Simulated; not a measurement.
A crystal relaxed with r2SCAN has space group Fd-3m:1 (No. 227) and a = 8.894 Å.

```csv
atom,site,x,y,z
Cs,8b,0.2500,0.7500,0.2500
Xx,8a,0.2500,0.2500,0.2500
N,16c,0.1250,0.1250,0.1250
```

r2SCAN gives an indirect gap of 2.01 eV, from L to Γ; the least direct gap is 2.02 eV at Γ. Least and direct gap differ so little that the kind isn't settled. With HSE06 the valence top lies at L and the conduction bottom at Γ, 2.57 eV higher; the smallest vertical gap, at Γ, is 2.58 eV. Least and direct gap differ so little that the kind isn't settled. The PBE gap is indirect, 1.70 eV (L to Γ), below the direct gap of 1.72 eV at Γ. Least and direct gap differ so little that the kind isn't settled. Meshes: r2SCAN 6×6×6, HSE06 4×4×4, PBE 6×6×6. r2SCAN's ε∞ is 6.6 in all directions.

Q: Which element is Xx?
A. Ta
B. Nb
C. Sb
D. V

A: B. Xx is Nb: CsNbN2 (Fd-3m) from a database structure. Cs is surrounded by 12 N at 3.69 Å and 4 Cs at 3.85 Å and 4 Nb at 3.85 Å; Nb is surrounded by 4 N at 1.93 Å and 4 Cs at 3.85 Å; N is surrounded by 2 Nb at 1.93 Å and 6 Cs at 3.69 Å.

(Simulation; spin polarisation is off.)

The runs are scalar-relativistic, without spin-orbit coupling.

The meshes of the hybrids are coarse, so their gaps aren't converged to the digits shown.

Run times: 6 timed runs behind this (inputs of 8 atoms) needed 3 s to 2.1 min of wall time each (median 6.9 s), on 4 threads of Arm Neoverse V1. For example: PBE relaxation, 3 s; PBE band structure, 4.6 s; r2SCAN relaxation, 8.3 s; HSE06 single point, 2.1 min. The times give a sense of scale, and aren't a controlled comparison. The hosts were shared with other jobs. The program was a development build.
